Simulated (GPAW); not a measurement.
# TbCu (Pm-3m) in GPAW: convergence with bands over the usual count

Aim: find how far bands over the usual count must go before the results for TbCu settle, at PBE. This setting moves, with any that are tied to it; all else stays.

Program: GPAW 26.7.0. These are calculated values, not measurements. Logs are shortened: lines on timing, memory, paths and dates and some standing lists are left out, and cuts for length are marked. The log counts tension as positive stress, the text compression.

## Step 1: The crystal as given

It takes space group Pm-3m (No. 221, cubic). Conventional cell: a = 3.456 Å, b = 3.456 Å, c = 3.456 Å, α = 90.00°, β = 90.00°, γ = 90.00°. Tb (site symmetry m-3m) is surrounded by 8 Cu at 2.99 Å. Cu (site symmetry m-3m) is surrounded by 8 Tb at 2.99 Å.

The cell comes from a database or a generator and needn't be the stable form of this composition.

## Step 2: With bands over the usual count 0.72

run.py

```python
from ase.dft.bandgap import bandgap
from ase.io import read, write
from ase.units import GPa
from gpaw import GPAW, PW

atoms = read('POSCAR')
atoms.set_initial_magnetic_moments([6.0, 0.6])

calc = GPAW(mode=PW(800),
            xc='PBE',
            kpts={'size': (6, 6, 6), 'gamma': True},
            occupations={'name': 'fermi-dirac', 'width': 0.05},
            nbands=22,
            convergence={'density': 1e-05, 'energy': 1e-05},
            maxiter=100,
            txt='gpaw.txt')
atoms.calc = calc
energy = atoms.get_potential_energy()
forces = atoms.get_forces()
stress = atoms.get_stress()
calc.write('gs.gpw')
write('result.traj', atoms)
print(f'Energy: {energy:.6f} eV')
print('Forces (eV/A):')
print(forces.round(4))
print('Stress (GPa):', (stress / GPa).round(3))
print('Moments:', calc.get_magnetic_moments().round(3))
print('Fermi level:', round(calc.get_fermi_level(), 4), 'eV')
print(f'Gap: {bandgap(calc)[0]:.4f} eV, direct: {bandgap(calc, direct=True)[0]:.4f} eV')
```

POSCAR

```
TbCu
1.0
    3.4555064700      0.0000000000      0.0000000000
    0.0000000000      3.4555064700      0.0000000000
    0.0000000000      0.0000000000      3.4555064700
Tb Cu
1 1
Direct
    0.5000000000      0.5000000000      0.5000000000
    0.0000000000      0.0000000000      0.0000000000
```

Potentials or basis: GPAW PAW data sets (gpaw-data 1.2.1), pw.

Run with:

```console
> OMP_NUM_THREADS=1 python run.py
```

gpaw.txt:

```text
__  _  _
 | _ |_)|_||  |
 |__||  | ||/\| - 26.7.0

Input parameters:
  mode=PW(ecut=800.0),
  convergence={'density': 1e-05, 'energy': 1e-05},
  kpts=MonkhorstPack(size=(6, 6, 6), gamma=True),
  maxiter=100,
  nbands=22,
  occupations=Occupations(name='fermi-dirac', width=0.05),
  xc=XC(name='PBE')

Diagonalizing LCAO Hamiltonian
Converting LCAO to pw mode
   .-------.
  /|       |
 * |       |
 | |  Tb   |
 | .-------.
 |/       /
 Cu------*

Atoms  # Å, Bohr magnetons
|   | symbol |        x |        y |        z |    initial magnetic moments |
|---|--------|----------|----------|----------|-----------------------------|
| 0 |     Tb | 1.727753 | 1.727753 | 1.727753 | ( 0.0000,  0.0000,  6.0000) |
| 1 |     Cu | 0.000000 | 0.000000 | 0.000000 | ( 0.0000,  0.0000,  0.6000) |

Unit cell  # Å
| periodic |        x |        y |        z |  lengths |    angles |
|----------|----------|----------|----------|----------|-----------|
|      yes | 3.455506 | 0.000000 | 0.000000 | 3.455506 | 90.000000 |
|      yes | 0.000000 | 3.455506 | 0.000000 | 3.455506 | 90.000000 |
|      yes | 0.000000 | 0.000000 | 3.455506 | 3.455506 | 90.000000 |

Number of symmetries: 48
Symmetry operations  # r_c * U_cc + t_c -> r_c
|    | kind |            matrix            |
|----|------|------------------------------|
|  0 |  E   |  1, 0, 0,  0, 1, 0,  0, 0, 1 |
|  1 |  σ   |  1, 0, 0,  0, 1, 0,  0, 0,-1 |
|  2 |  σ   |  1, 0, 0,  0, 0, 1,  0, 1, 0 |
|  3 |  C4  |  1, 0, 0,  0, 0, 1,  0,-1, 0 |
|  4 |  C4  |  1, 0, 0,  0, 0,-1,  0, 1, 0 |
|  5 |  σ   |  1, 0, 0,  0, 0,-1,  0,-1, 0 |
|  6 |  σ   |  1, 0, 0,  0,-1, 0,  0, 0, 1 |
|  7 |  C2  |  1, 0, 0,  0,-1, 0,  0, 0,-1 |
|  8 |  σ   |  0, 1, 0,  1, 0, 0,  0, 0, 1 |
|  9 |  C2  |  0, 1, 0,  1, 0, 0,  0, 0,-1 |
| 10 |  C3  |  0, 1, 0,  0, 0, 1,  1, 0, 0 |
| 11 |  S6  |  0, 1, 0,  0, 0, 1, -1, 0, 0 |
| 12 |  S6  |  0, 1, 0,  0, 0,-1,  1, 0, 0 |
| 13 |  C3  |  0, 1, 0,  0, 0,-1, -1, 0, 0 |
| 14 |  C4  |  0, 1, 0, -1, 0, 0,  0, 0, 1 |
| 15 |  S4  |  0, 1, 0, -1, 0, 0,  0, 0,-1 |
| 16 |  C3  |  0, 0, 1,  1, 0, 0,  0, 1, 0 |
| 17 |  S6  |  0, 0, 1,  1, 0, 0,  0,-1, 0 |
| 18 |  σ   |  0, 0, 1,  0, 1, 0,  1, 0, 0 |
| 19 |  C4  |  0, 0, 1,  0, 1, 0, -1, 0, 0 |
| 20 |  C2  |  0, 0, 1,  0,-1, 0,  1, 0, 0 |
| 21 |  S4  |  0, 0, 1,  0,-1, 0, -1, 0, 0 |
| 22 |  S6  |  0, 0, 1, -1, 0, 0,  0, 1, 0 |
| 23 |  C3  |  0, 0, 1, -1, 0, 0,  0,-1, 0 |
| 24 |  S6  |  0, 0,-1,  1, 0, 0,  0, 1, 0 |
| 25 |  C3  |  0, 0,-1,  1, 0, 0,  0,-1, 0 |
| 26 |  C4  |  0, 0,-1,  0, 1, 0,  1, 0, 0 |
| 27 |  σ   |  0, 0,-1,  0, 1, 0, -1, 0, 0 |
| 28 |  S4  |  0, 0,-1,  0,-1, 0,  1, 0, 0 |
| 29 |  C2  |  0, 0,-1,  0,-1, 0, -1, 0, 0 |
| 30 |  C3  |  0, 0,-1, -1, 0, 0,  0, 1, 0 |
| 31 |  S6  |  0, 0,-1, -1, 0, 0,  0,-1, 0 |
| 32 |  C4  |  0,-1, 0,  1, 0, 0,  0, 0, 1 |
| 33 |  S4  |  0,-1, 0,  1, 0, 0,  0, 0,-1 |
| 34 |  S6  |  0,-1, 0,  0, 0, 1,  1, 0, 0 |
| 35 |  C3  |  0,-1, 0,  0, 0, 1, -1, 0, 0 |
| 36 |  C3  |  0,-1, 0,  0, 0,-1,  1, 0, 0 |
| 37 |  S6  |  0,-1, 0,  0, 0,-1, -1, 0, 0 |
| 38 |  σ   |  0,-1, 0, -1, 0, 0,  0, 0, 1 |
| 39 |  C2  |  0,-1, 0, -1, 0, 0,  0, 0,-1 |
| 40 |  σ   | -1, 0, 0,  0, 1, 0,  0, 0, 1 |
| 41 |  C2  | -1, 0, 0,  0, 1, 0,  0, 0,-1 |
| 42 |  C2  | -1, 0, 0,  0, 0, 1,  0, 1, 0 |
| 43 |  S4  | -1, 0, 0,  0, 0, 1,  0,-1, 0 |
| 44 |  S4  | -1, 0, 0,  0, 0,-1,  0, 1, 0 |
[... 98 lines left out ...]
    |    p |        |      26.513 |    1.164 |
    |    d |        |      22.172 |    1.058 |

    Using partial waves for Cu as LCAO basis

Reference energy: -363636.698458  # eV

eigensolver:
  PPCG
  Converge bands: occupied
  niter=2

density mixing:
  MSR1-Mixer
  Pratt-step length: 0.05
  Maximum mixing coefficient: 0.75
  Old densities: 10
  SVD Regularization: 0.005
  Good broyden scale: 1.0
  Trust region scale: 1.0
  Backstep threshold: 4.0
  History deletion threshold: 6.0
  Fourier metric: weight=20.0, sigma=0.015

occupation numbers:
  Fermi-Dirac:
    width: 0.0500  # eV

poisson solver:
  ecut: 6400.0  # eV

xc functional:
  name: PBE with 2 nearest neighbor stencil

convergence criteria:
- Maximum integral of absolute [dens]ity change: 1e-05 electrons / valence electron
- Maximum [total energy] change in last 3 cyles: 1e-05 eV / valence electron
- Maximum integral of absolute [eigenst]ate change: 4e-08 eV^2 / valence electron
maximum number of iterations: 100

SCF iterations
|iter     | |      energy | eigst |  dens |  magmom |
|---------|-|-------------|-------|-------|---------|
|iter:   1| |  -34.459605 | -0.06 |       |  +6.4418|
|iter:   2| |  -17.389825 | +0.47 | -0.18 |  +6.1968|
|iter:   3| |  -14.633028 | -1.28 | -0.73 |  +6.2500|
|iter:   4| |  -27.176921 | +0.11 | -0.77 |  +6.5167|
|iter:   5| |  -11.751785 | -0.33 | -0.22 |  +6.3556|
|iter:   6| |  -11.593674 | -2.05 | -1.06 |  +6.3385|
|iter:   7| |  -12.254876 | -1.50 | -1.21 |  +6.1284|
|iter:   8| |  -13.357961 | -0.76 | -0.92 |  +6.2186|
|iter:   9| |  -11.606003 | -1.36 | -0.70 |  +6.1235|
|iter:  10| |  -11.595317 | -2.95 | -1.75 |  +6.0454|
|iter:  11| |  -11.583659 | -2.68 | -1.93 |  +6.0081|
|iter:  12| |  -11.584286 | -3.96 | -2.32 |  +5.9729|
|iter:  13| |  -11.583458 | -4.33 | -2.49 |  +5.9558|
|iter:  14| |  -11.583519 | -5.86 | -2.90 |  +5.9576|
|iter:  15| |  -11.583516c| -5.13 | -3.02 |  +5.9554|
|iter:  16| |  -11.583529c| -5.73 | -3.36 |  +5.9554|
|iter:  17| |  -11.583536c| -7.35 | -3.65 |  +5.9563|
|iter:  18| |  -11.583563c| -6.71 | -3.80 |  +5.9575|
|iter:  19| |  -11.583564c| -7.91c| -4.85 |  +5.9576|
|iter:  20| |  -11.583566c| -7.98c| -5.22c|  +5.9576|

Converged in 20 steps
Energy contributions relative to reference atoms: (reference = -363636.698458)

Energy contributions:
  Kinetic:         -74.793773
  Coulomb:          65.118123
  Zero:              1.692779
  External:          0.000000
  Xc:               -3.549749
  Entropy:          -0.101890
  Spinorbit:         0.000000
  ----------------------------
  Free energy:     -11.634510
  Extrapolated:    -11.583566

dipole moment: (-7.601588, -7.601588, -7.601588)  # |e|*Ang

Total magnetic moment: (0.000000, 0.000000, 5.957583)

Local magnetic moments
|        x |        y |        z |
|----------|----------|----------|
| 0.000000 | 0.000000 | 5.772191 |  # Tb   0
| 0.000000 | 0.000000 | 0.012052 |  # Cu   1

Fermi level: 9.120
Eigenvalues  # (at kpt = [0.000, 0.000, 0.000])
| band index |      eig [eV] | occ [0-1] |      eig [eV] | occ [0-1] |
|------------|---------------|-----------|---------------|-----------|
|          0 |       -37.029 |     1.000 |       -34.439 |     1.000 |
|        ... |               |           |               |           |
|          6 |         4.837 |     1.000 |         5.561 |     1.000 |
|          7 |         4.837 |     1.000 |         6.280 |     1.000 |
|          8 |         4.860 |     1.000 |         6.280 |     1.000 |
|          9 |         4.863 |     1.000 |         6.280 |     1.000 |
|         10 |         4.863 |     1.000 |         9.197 |     0.177 |
|         11 |         4.863 |     1.000 |         9.197 |     0.177 |
[... 8 lines left out ...]
|         20 |        14.445 |     0.000 |        15.325 |     0.000 |
|         21 |        14.445 |     0.000 |        15.325 |     0.000 |

No gap
No difference between direct/indirect transitions

Forces  # eV/Ang
|        x |        y |        z |
|----------|----------|----------|
| -0.00000 | -0.00000 | -0.00000 |  # Tb   0
|  0.00000 |  0.00000 |  0.00000 |  # Cu   1

Stress tensor  # eV/Ang^3
|         x |         y |         z |
|-----------|-----------|-----------|
| -0.013495 |  0.000000 |  0.000000 |
|  0.000000 | -0.013495 |  0.000000 |
|  0.000000 |  0.000000 | -0.013495 |

# Writing to gs.gpw (mode='')
```

stdout:

```text
Energy: -11.583566 eV
Forces (eV/A):
[[-0. -0. -0.]
 [ 0.  0.  0.]]
Stress (GPa): [-2.162 -2.162 -2.162  0.     0.     0.   ]
Moments: [5.772 0.012]
Fermi level: 9.1196 eV
Gap: 0.0000 eV, direct: 0.0000 eV
```

Run time: 1.9 min. Hardware: 1 thread of Arm Neoverse N1, shared host; peak memory 0.22 GiB.

Results:

```
Free energy            : -11.6345 eV
Pressure               : 2.2 GPa
Band gap on the k mesh : none (metal or under the smearing width)
Net moment             : 5.96 μB per cell
Site moments           : Tb +5.77; Cu +0.01 μB
```

## Step 3: With bands over the usual count 0.8

Edit run.py of step 2 so:

```diff
@@ -12,3 +12,3 @@
             occupations={'name': 'fermi-dirac', 'width': 0.05},
-            nbands=22,
+            nbands=25,
             convergence={'density': 1e-05, 'energy': 1e-05},
```

POSCAR is that of step 2.

Potentials or basis: GPAW PAW data sets (gpaw-data 1.2.1), pw.

Run with:

```console
> OMP_NUM_THREADS=1 python run.py
```

Run time: 2.3 min. Hardware: 1 thread of Arm Neoverse N1, shared host; peak memory 0.22 GiB.

Results (log left out):

```
Free energy            : -11.6345 eV
Pressure               : 2.2 GPa
Band gap on the k mesh : none (metal or under the smearing width)
Net moment             : 5.96 μB per cell
Site moments           : Tb +5.77; Cu +0.01 μB
```

## Step 4: With bands over the usual count 0.9

Edit run.py of step 3 so:

```diff
@@ -12,3 +12,3 @@
             occupations={'name': 'fermi-dirac', 'width': 0.05},
-            nbands=25,
+            nbands=28,
             convergence={'density': 1e-05, 'energy': 1e-05},
```

POSCAR is that of step 3.

Run with:

```console
> OMP_NUM_THREADS=1 python run.py
```

Run time: 2.5 min. Hardware: 1 thread of Arm Neoverse N1, shared host; peak memory 0.23 GiB.

The run converged. Its results:

```
Free energy            : -11.6345 eV
Pressure               : 2.2 GPa
Band gap on the k mesh : none (metal or under the smearing width)
Net moment             : 5.96 μB per cell
Site moments           : Tb +5.77; Cu +0.01 μB
```

## Step 5: With bands over the usual count 1

Edit run.py of step 4 so:

```diff
@@ -12,3 +12,3 @@
             occupations={'name': 'fermi-dirac', 'width': 0.05},
-            nbands=28,
+            nbands=31,
             convergence={'density': 1e-05, 'energy': 1e-05},
```

POSCAR is that of step 4.

Run with:

```console
> OMP_NUM_THREADS=1 python run.py
```

Run time: 2.8 min. Hardware: 1 thread of Arm Neoverse N1, shared host; peak memory 0.23 GiB.

The run converged. Its results:

* Free energy: -11.6345 eV
* Pressure: 2.2 GPa
* Band gap on the k mesh: none (metal or under the smearing width)
* Net moment: 5.96 μB per cell
* Site moments: Tb +5.77; Cu +0.01 μB

## Step 6: With bands over the usual count 1.3

Edit run.py of step 5 so:

```diff
@@ -12,3 +12,3 @@
             occupations={'name': 'fermi-dirac', 'width': 0.05},
-            nbands=31,
+            nbands=40,
             convergence={'density': 1e-05, 'energy': 1e-05},
```

POSCAR is that of step 5.

Potentials or basis: GPAW PAW data sets (gpaw-data 1.2.1), pw.

Run with:

```console
> OMP_NUM_THREADS=1 python run.py
```

Run time: 3.6 min. Hardware: 1 thread of Arm Neoverse N1, shared host; peak memory 0.24 GiB.

It converged, with:

```
Free energy            : -11.6345 eV
Pressure               : 2.2 GPa
Band gap on the k mesh : none (metal or under the smearing width)
Net moment             : 5.96 μB per cell
Site moments           : Tb +5.77; Cu +0.01 μB
```

## Step 7: With bands over the usual count 1.7

Edit run.py of step 6 so:

```diff
@@ -12,3 +12,3 @@
             occupations={'name': 'fermi-dirac', 'width': 0.05},
-            nbands=40,
+            nbands=52,
             convergence={'density': 1e-05, 'energy': 1e-05},
```

POSCAR is that of step 6.

Run with:

```console
> OMP_NUM_THREADS=1 python run.py
```

It took 4.5 min on 1 thread of Arm Neoverse N1, shared host; peak memory 0.26 GiB.

Results (log left out):

- Free energy: -11.6345 eV
- Pressure: 2.2 GPa
- Band gap on the k mesh: none (metal or under the smearing width)
- Net moment: 5.96 μB per cell
- Site moments: Tb +5.77; Cu +0.01 μB

## Step 8: With bands over the usual count 2.5

Edit run.py of step 7 so:

```diff
@@ -12,3 +12,3 @@
             occupations={'name': 'fermi-dirac', 'width': 0.05},
-            nbands=52,
+            nbands=76,
             convergence={'density': 1e-05, 'energy': 1e-05},
```

POSCAR is that of step 7.

Run with:

```console
> OMP_NUM_THREADS=1 python run.py
```

Wall time 6.5 min (1 thread of Arm Neoverse N1, shared host); peak memory 0.3 GiB.

Results (log left out):

| Property | Result |
| --- | --- |
| Free energy | -11.6345 eV |
| Pressure | 2.2 GPa |
| Band gap on the k mesh | none (metal or under the smearing width) |
| Net moment | 5.96 μB per cell |
| Site moments | Tb +5.77; Cu +0.01 μB |

## Step 9: Summary

```
bands over the usual count  energy less the tightest run, at zero smearing (meV/atom)  SCF cycles  CPU time (s)  peak memory (GiB)
                      0.72                                                       0.00          20           120               0.22
                       0.8                                                       0.00          21           140               0.22
                       0.9                                                       0.00          19           150               0.23
                         1                                                       0.00          21           170               0.23
                       1.3                                                       0.00          21           210               0.24
                       1.7                                                       0.00          21           270               0.26
                       2.5                                                       0.00          20           390                0.3
```

Against the tightest run, the energy stays within 1 meV/atom from 0.72 on. The tightest run that finished is the yardstick and may itself not be fully converged.

Caveats: with these Cu and Au data sets, volumes or pressures lay over 1.5 % or 2 GPa off other programs in two to four cells of ten; one-centre terms of the f shell are cut off; the magnetic or orbital state may not be the lowest; spin-orbit coupling is left out, which moves the levels of the heavy elements; without U or exact exchange the f levels are misplaced, which can close gaps and shift moments and volumes.
